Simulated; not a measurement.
**Field gradients at the nuclei in AlH3O3**

The cell is a Materials Project structure (computed, not necessarily an observed phase).

Space group P-1 (No. 2); a = 5.1809, b = 6.1281, c = 7.0993 Å, α = 85.05°, β = 85.72°, γ = 81.71°.

```
site  Wyckoff  site symmetry       x       y       z
 Al1       2i              1  0.5188  0.1661  0.8336
 Al3       2i              1  0.0012  0.3327  0.6682
  H5       2i              1  0.1644  0.9466  0.7911
  H7       2i              1  0.6320  0.4582  0.3062
  H9       2i              1  0.2770  0.2732  0.3516
 H11       2i              1  0.8198  0.7898  0.9035
 H13       2i              1  0.7334  0.0902  0.5011
 H15       2i              1  0.2272  0.5927  0.9946
 O17       2i              1  0.2397  0.0612  0.7114
 O19       2i              1  0.7150  0.5586  0.2150
 O21       2i              1  0.1477  0.3761  0.4165
 O23       2i              1  0.6408  0.8626  0.9158
 O25       2i              1  0.7276  0.1822  0.6088
 O27       2i              1  0.1969  0.6975  0.0950
```

One atom of each set is listed.

Level of theory: DFT, r2SCAN, plane waves and PAW, scalar-relativistic, 500 eV cutoff, Γ-centred 5×4×4 k-points, Fermi–Dirac smearing 0.02 eV.

Conventions: |V_zz| ≥ |V_yy| ≥ |V_xx|, η = (V_xx − V_yy)/V_zz, C_Q = eQV_zz/h.

²⁷Al: I = 5/2, Q = 146.6 mb; 2H: I = 1, Q = 2.858 mb; ¹⁷O: I = 5/2, Q = -25.58 mb. Quadrupole moments are those of Pyykkö's year-2017 table.

Q: Give the quadrupolar parameters of the distinct sites.

A: 

```
site  atoms                                             first shell  V_xx, V_yy, V_zz (10²¹ V/m²)     η  C_Q (MHz)
 Al1      2                                      6 O at 1.86–1.95 Å             0.25, 0.68, -0.93  0.46      -3.29
 Al3      2                                      6 O at 1.89–1.96 Å             0.14, 0.20, -0.34  0.17      -1.21
  H5      2                                           1 O at 0.97 Å            -2.04, -2.14, 4.18  0.02      0.289
  H7      2                                           1 O at 0.97 Å            -1.98, -2.08, 4.06  0.02      0.280
  H9      2                       1 O at 0.97 Å; also 1 O at 2.13 Å            -1.93, -2.12, 4.06  0.05      0.280
 H11      2                                           1 O at 0.97 Å            -1.97, -2.19, 4.16  0.05      0.287
 H13      2                       1 O at 0.98 Å; also 1 O at 1.82 Å            -1.56, -1.77, 3.33  0.06      0.230
 H15      2                       1 O at 0.99 Å; also 1 O at 1.80 Å            -1.50, -1.67, 3.17  0.05      0.219
 O17      2  1 H at 0.97 Å, 2 Al at 1.94–1.95 Å; also 1 H at 1.82 Å           -4.85, -7.82, 12.67  0.23      -7.84
 O19      2  1 H at 0.97 Å, 2 Al at 1.95–1.96 Å; also 1 H at 1.80 Å           -4.51, -7.78, 12.29  0.27      -7.60
 O21      2                      1 H at 0.97 Å, 2 Al at 1.90–1.91 Å          -2.61, -10.27, 12.89  0.59      -7.97
 O23      2                      1 H at 0.97 Å, 2 Al at 1.91–1.93 Å           -3.60, -9.43, 13.03  0.45      -8.06
 O25      2                      1 H at 0.98 Å, 2 Al at 1.86–1.89 Å           -2.19, -9.03, 11.22  0.61      -6.94
 O27      2                           1 H at 0.99 Å, 2 Al at 1.91 Å           -2.34, -8.19, 10.53  0.56      -6.51
```

At H5, H7, H9, H11, H13 and H15 V_zz points along its bond to O (within 1°) in each case. At O17, O19, O21, O23, O25 and O27 V_zz points along its shortest bond, to H (within 5°) in each case.

At this cell the r2SCAN pressure is -5 GPa, so with r2SCAN the cell would shrink if it were relaxed. The entry's cell may itself be off. The largest force is 0.5 eV/Å, so the atoms aren't at the calculated equilibrium and relaxing them would move these values. With these PAW files V_zz is typically within 2 to 3 % of all-electron values, but misses above 10 % occur on Al.

Hardware: 1 thread of Intel Xeon Platinum 8259CL CPU @ 2.50GHz (Skylake/Cascade Lake) (x86_64; 32 cores open to the job, memory cap 2.5 GiB, no GPU), a shared host with a load of 0.7 a core. Wall time 2.2 min, CPU time 2.2 min, peak memory 1.3 GiB.
